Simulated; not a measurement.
The system is YbPd.

```
Yb Pd
1.0
     3.44700    0.00000    0.00000
     0.00000    3.44700    0.00000
     0.00000    0.00000    3.44700
Yb Pd
1 1
Cartesian
  1.7235 1.7235 1.7235
  0.0000 0.0000 0.0000
```

* Program: an electronic-structure code
* Task: single point
* Functional: PBE
* Potentials or basis: built-in PAW
* Cutoff: 420 eV (not typed: the program's choice for these potentials)
* k mesh: 8 × 8 × 8
* Occupations: fermi-dirac, width 0.05 eV
* Spin: collinear spin, ferromagnetic start
* Starting moments: [1.0, 0.0] μB

On this cell: pressure 4.1 GPa; largest force zero by symmetry; net moment 0.24 μB per cell; site moments Yb +0.24; Pd +0.01 μB; band gap on the k mesh none (metal or under the smearing width).

The same run follows on a disturbed copy (atoms moved at random, drawn with an rms of 0.05 Å):

```
Yb Pd
1.0
     3.44700    0.00000    0.00000
     0.00000    3.44700    0.00000
     0.00000    0.00000    3.44700
Yb Pd
1 1
Direct
  0.49063 0.50836 0.50590
  0.00607 0.99619 0.00413
```

Task: What changes?

Result: The energy (extrapolated to zero smearing) moves by +3.9 meV/atom; pressure 4.2 GPa; largest force 0.230 eV/Å; net moment 0.24 μB per cell; site moments Yb +0.24; Pd +0.01 μB; band gap on the k mesh none (metal or under the smearing width).

Forces in eV/Å, atoms in the order of the input:
```
Yb   0.180 -0.142 -0.021
Pd  -0.180  0.142  0.021
```

Stress tensor (GPa, compression positive):
```
 4.17 -0.08 -0.01
-0.08  4.19  0.01
-0.01  0.01  4.22
```

Caveats: spin-orbit coupling is left out, which moves the levels of the heavy elements; without U or exact exchange the f levels are misplaced, which can close gaps and shift moments and volumes.

Run times: of two timed runs behind this (PBE single point; inputs of 2 atoms), the shorter took 3.4 s of wall time and the longer 53 s, on 2 threads of Arm Neoverse V2. Launch command: `dft run input.yaml --threads 2 --pin off --max-ram 5120MiB --backend cpu --events-out ev --progress --plain --runs-dir out`. The hosts were shared with other jobs. The program was a development build.
